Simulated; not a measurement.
# Which way does HgO + PbSe ⇌ HgSe + PbO run?

Plane-wave DFT with scalar-relativistic PAW potentials, cutoff 420 eV, Γ-centred meshes chosen by cell and gap, Gaussian smearing with energies taken to zero width. Every cell was relaxed (cell and atoms) in a run of its own, within the symmetry of its start. Functional: PBEsol.

Total energies hold large constants for each element; a whole number of eV per atom of each element is taken off below, which cancels in a balanced reaction.

| compound | lowest structure computed | structures tried | V (Å³/atom) | gap on mesh (eV) | E (eV per formula unit, common shift removed) |
| --- | --- | --- | --- | --- | --- |
| HgO | P3_121 | 3 | 16.49 | 1.43 | -1.0168 |
| PbSe | Fm-3m | 2 | 28.42 | 0.17 | -1.2150 |
| HgSe | F-43m | 3 | 28.85 | 0.00 | -0.6303 |
| PbO | P4/nmm | 3 | 20.18 | 1.23 | -2.4548 |

Task: Work out the reaction energy at 0 K.

Result: ΔE = E(HgSe) + E(PbO) − E(HgO) − E(PbSe) = -0.853 eV, or -82 kJ per mole of reaction (-213 meV/atom). The right side is lower: Hg takes Se and Pb takes O. All four are computed as solids; where they are solids at ordinary conditions entropy changes little. A lower structure that wasn't tried would shift the value, and mixed crystals may lie lower than either side. This functional puts HgO lowest in P3_121, which isn't its usual phase at room temperature.

Spin-orbit coupling is left out, which matters for the bands of heavy elements. For Tl, Pb and Bi spin-orbit coupling shifts energies too.

Cost: 4 timed runs behind this (PBEsol cell relaxation; inputs of 2 to 6 atoms) took 16 to 52 s of wall time each, on 1 to 2 threads of various AMD EPYC and Arm Neoverse processors (where recorded). Some hosts were shared with other jobs. The program was a development build.
